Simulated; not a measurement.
GdCo5: levels along high-symmetry lines

```
CELL_PARAMETERS angstrom
4.96300 0.00000 0.00000
-2.48150 4.29808 0.00000
0.00000 0.00000 3.97300
ATOMIC_POSITIONS crystal
Gd 0.00000 0.00000 0.00000
Co 0.50000 0.00000 0.50000
Co 0.50000 0.50000 0.50000
Co 0.00000 0.50000 0.50000
Co 0.33333 0.66667 0.00000
Co 0.66667 0.33333 0.00000
```

Atoms are numbered in the order listed.

Conventional cell: a = 4.963 Å, b = 4.963 Å, c = 3.973 Å, α = 90.00°, β = 90.00°, γ = 120.00°. Gd (atom 1) is surrounded by 18 Co at 2.87 to 3.18 Å. Around Co (atom 2) lie 8 Co at 2.45 to 2.48 Å. Around Co (atom 5) lie 6 Co at 2.45 Å.

The cell is COD entry 1540134, as deposited and not checked against the literature; nothing was relaxed.

Where the f shell is localised, expect the real compound to differ from this run without U.

The magnetic state is the one reached from the start moments; no search over orders was made, so it needn't be the ground state.

Spin–orbit coupling is left out, though it moves levels of the heavy atoms by tenths of an eV or more.

Theory: DFT, PBE, all-electron LAPW, scalar-relativistic.

The runs use a Γ-centred 7×7×7 k mesh, Fermi–Dirac smearing of 0.08 eV, basis error target 1 meV/atom, spin-polarised from start moments Gd1 7, Co2 2, Co3 2, Co4 2, Co5 2, Co6 2 μB, ending with a cell moment of -0.21 μB.

Points in fractions of the reciprocal vectors of this cell: Γ (0, 0, 0), M (0.5, 0, 0), K (0.333, 0.333, 0), A (0, 0, 0.5), L (0.5, 0, 0.5), H (0.333, 0.333, 0.5). The path joins them by straight lines in the order Γ–M–K–Γ–A–L–H–A–L; legs that retrace an earlier one aren't tabulated. Energies are in eV from the Fermi level.

(1) Is there a gap?

(2) List the levels between -14 and 8 eV at the symmetry points.

## Answers

(1) none: bands cross the Fermi level, a metal.

(2) 
Γ spin-up: -7.87, -4.08 (×2), -4.07, -4.06 (×3), -4.02, -3.86, -3.24 (×2), -3.07, -2.64 (×2), -2.48, -2.24, -2.19 (×2), -1.30 (×2), -1.06 (×2), -0.34 (×2), -0.34, -0.05 (×2), 0.17 (×2), 0.24, 1.20, 1.21 (×2), 1.52, 1.87, 2.07 (×2), 2.36, 2.77 (×2), 4.31 (×2)
Γ spin-down: -7.79, -4.93, -3.87 (×2), -3.80 (×2), -3.64, -3.63, -3.49 (×2), -3.14, -2.72 (×2), -2.25 (×2), -2.01 (×2), -1.98, -1.76, -1.64 (×2), -1.35 (×2), -0.52, -0.51 (×2), 0.30, 0.83, 1.03 (×2), 1.24, 1.25 (×2), 1.28 (×2), 1.85, 2.09, 2.33, 2.92 (×2), 5.02 (×2)
M spin-up: -5.97, -5.52, -4.13, -4.13, -4.09, -4.08, -4.06 (×2), -4.05, -3.18, -2.85, -2.63, -2.45, -2.39, -2.32, -2.01, -1.83, -1.78, -1.76, -1.67, -1.58, -1.22, -1.02, -1.00, -0.29, 0.00, 0.00, 0.01, 0.06, 0.08, 0.17, 0.27, 0.28, 0.68, 1.21, 2.33, 2.40, 2.80, 3.11, 4.03, 6.14, 6.59, 7.84
M spin-down: -6.05, -5.45, -4.03, -3.84, -3.74, -3.59, -3.53, -3.48, -3.30, -3.24, -3.16, -2.91, -2.82, -2.39, -2.31, -2.13, -1.93, -1.86, -1.79, -1.78, -1.75, -1.72, -1.54, -1.51, -1.48, -1.40, -0.50, 0.20, 1.13, 1.17, 1.21 (×2), 1.24, 1.28 (×2), 1.60, 2.21, 2.93, 3.38, 4.65, 6.26, 6.41, 7.66
K spin-up: -5.51 (×2), -4.17, -4.11 (×2), -4.08, -4.06 (×2), -4.06, -3.78, -2.82 (×2), -2.37, -2.18, -2.14 (×2), -1.75 (×2), -1.74, -1.59, -1.59 (×2), -0.93, -0.72 (×2), -0.12 (×2), 0.01, 0.13, 0.15 (×2), 0.36 (×2), 0.73, 1.20, 1.94, 3.00 (×4), 7.84 (×2)
K spin-down: -5.59 (×2), -3.99 (×2), -3.63, -3.57, -3.55, -3.49 (×2), -3.12, -3.02, -2.81 (×2), -2.61 (×2), -1.96 (×2), -1.84, -1.79 (×2), -1.78, -1.68 (×2), -1.58, -1.26 (×2), -0.96, -0.50, 1.19 (×2), 1.23 (×3), 1.26, 1.28, 2.11, 3.12 (×2), 3.15 (×2), 7.70 (×2)
A spin-up: -5.51, -5.30, -4.17 (×2), -4.14, -4.07, -4.05 (×2), -4.03, -3.60, -2.95 (×2), -2.37, -1.99 (×2), -1.66 (×2), -1.59 (×2), -1.48 (×2), -1.21, -1.01, -0.43 (×2), 0.07 (×2), 0.19, 0.23 (×2), 0.61 (×2), 0.64, 0.84, 1.12 (×2), 1.18 (×2), 1.20, 5.02, 7.12, 7.51 (×2), 7.79
A spin-down: -5.72, -5.13, -4.74, -4.18 (×2), -3.38, -3.29 (×2), -2.99 (×2), -2.56 (×2), -2.54 (×2), -2.51, -2.47, -1.98 (×2), -1.82, -1.56 (×2), -1.19 (×2), -1.17, -0.54 (×2), -0.52, 0.17 (×2), 0.79, 1.09 (×2), 1.18, 1.21, 1.26 (×2), 1.27 (×2), 1.27, 6.22, 6.57, 6.87 (×2)
L spin-up: -4.82, -4.16, -4.13, -4.08, -4.08, -4.07, -4.05 (×2), -4.04, -3.44, -3.38, -3.26, -3.00, -2.23, -2.17, -1.68, -1.65, -1.61, -1.58 (×2), -1.56, -1.43, -1.27, -1.24, -0.86, -0.37, 0.06, 0.07, 0.09, 0.18, 0.47, 0.54, 0.66, 0.84, 1.17, 1.28, 2.40, 2.74, 2.75, 3.88, 3.89, 5.46, 5.59
L spin-down: -5.03, -4.55, -4.12, -3.90, -3.86, -3.84, -3.49, -3.19, -3.05, -2.94, -2.93, -2.90, -2.83, -2.75, -2.68, -2.38, -2.28, -2.26, -1.91, -1.61, -1.59, -1.58, -1.54, -1.29, -1.12, -0.70, -0.55, -0.45, -0.08, 1.06, 1.16, 1.22, 1.24, 1.26, 1.28 (×2), 1.97, 2.69, 2.70, 4.10, 4.26, 6.20, 6.54
H spin-up: -4.33 (×2), -4.11, -4.09, -4.08 (×2), -4.04, -4.03 (×2), -3.76 (×2), -2.95, -2.90, -2.04 (×2), -2.03, -1.95 (×2), -1.40 (×2), -1.24 (×3), -1.06, -0.48 (×2), -0.33, -0.02, 0.11, 0.26 (×2), 0.55, 0.74 (×2), 1.26, 1.40 (×2), 2.24, 4.04 (×2), 4.30 (×2), 5.40
H spin-down: -4.53 (×2), -4.29 (×2), -3.86, -3.85, -3.35, -3.28 (×2), -3.27 (×2), -2.62 (×2), -2.47, -2.45 (×2), -1.94, -1.87, -1.76 (×2), -1.65, -1.57, -1.47 (×2), -1.32, -0.87 (×2), 0.13 (×2), 0.49, 1.16, 1.23 (×2), 1.27, 1.29 (×2), 1.52, 1.58, 4.51 (×2), 4.57 (×2), 6.52

The run behind this (6 atoms in its input) took 4.4 min of wall time on 2 threads (processor not recorded). The program was a development build.
